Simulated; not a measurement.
All numbers below come from DFT PBE, scalar-relativistic, plane waves, PAW. All cells share a 420 eV cutoff and Γ-centred k meshes spaced at most about 0.3 Å⁻¹ (about 0.25 or finer for metals, 2π included). No spin polarisation.

All energies are static (0 K, no zero-point motion).

**Question.** Order these relaxed structures of Al2Cu by energy, lowest first, with the energy over the lowest of them.
A.

Space group P-6m2 (No. 187). a = 2.795 Å, b = 2.795 Å, c = 13.050 Å, α = 90.00°, β = 90.00°, γ = 120.00°
| atom | site | symmetry | x | y | z |
| --- | --- | --- | --- | --- | --- |
| Al | 1a | -6m2 | 0.0000 | 0.0000 | 0.0000 |
| Al | 2h | 3m. | 0.3333 | 0.6667 | 0.8148 |
| Al | 1d | -6m2 | 0.3333 | 0.6667 | 0.5000 |
| Cu | 2g | 3m. | 0.0000 | 0.0000 | 0.6555 |

B.

Space group P6_3/mmc (No. 194). a = 2.879 Å, b = 2.879 Å, c = 12.366 Å, α = 90.00°, β = 90.00°, γ = 120.00°
```
atom  site  symmetry       x       y       z
  Al    4f       3m. 0.3333  0.6667  0.4080
  Cu    2b      -6m2  0.0000  0.0000  0.2500
```

**Answer.** B (0 meV/atom), A (49 meV/atom). Counting all near atoms (those within 1.25 times the shortest distance at each site; a plus sign parts nearer from farther groups): B has Al 12, Cu 6+6; A has Al 12, Cu 12. Both come from invented guesses. The lowest form computed isn't among them: it has the fluorite type, space group Fm-3m (No. 225), 16.1 Å³/atom, is reached from a Materials Project cell (its symmetry changed) and lies 82 meV/atom below the best shown.

Cells relaxed within their symmetry can be saddle points. Some candidate types were left out of the draw beforehand, so a known form may be missing.
